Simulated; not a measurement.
# Mg3Sb2: the effect of functional

The system is Mg3Sb2.

```xyz
5
Lattice="4.5820 0.0000 0.0000 -2.2910 3.9681 0.0000 0.0000 0.0000 7.2440" Properties=species:S:1:pos:R:3 pbc="T T T"
Sb    2.2910    1.3227    5.5417
Sb    0.0000    2.6454    1.7023
Mg    0.0000    0.0000    0.0000
Mg    2.2910    1.3227    2.6803
Mg    0.0000    2.6454    4.5637
```

Alike in all runs:

```yaml
Program: an electronic-structure code
Task: band structure
Potentials_or_basis: all-electron LAPW, scalar-relativistic
Cutoff: 181 eV (chosen from the basis error)
Basis_error_allowed: 0.002 eV/atom
k_mesh: 7 × 7 × 4
Occupations: fermi-dirac, width 0.05 eV
Spin: no spin polarisation
```

```csv
functional,gap on the mesh (eV),pressure (GPa),largest force (eV/Å)
PBEsol,0.36,-0.5,0.45
LDA,?,?,?
r2SCAN,0.79,0.0,0.34
```

Question: What does the run with functional LDA give?

Answer: gap on the mesh 0.30 eV; pressure -1.9 GPa; largest force 0.35 eV/Å.

Caveats: spin-orbit coupling is left out, which moves the levels of the heavy elements; the mesh misses the band edges, which the band path finds closer together (some runs).

Wall time of the runs with 5 atoms in the input: LDA band structure, 16 s; PBEsol band structure, 17 s; r2SCAN band structure, 19 s. They ran on 4 threads of Intel Xeon at 2.5 GHz (Skylake/Cascade Lake). The times give a sense of scale, and aren't a controlled comparison. The hosts were shared, and the program was a development build.
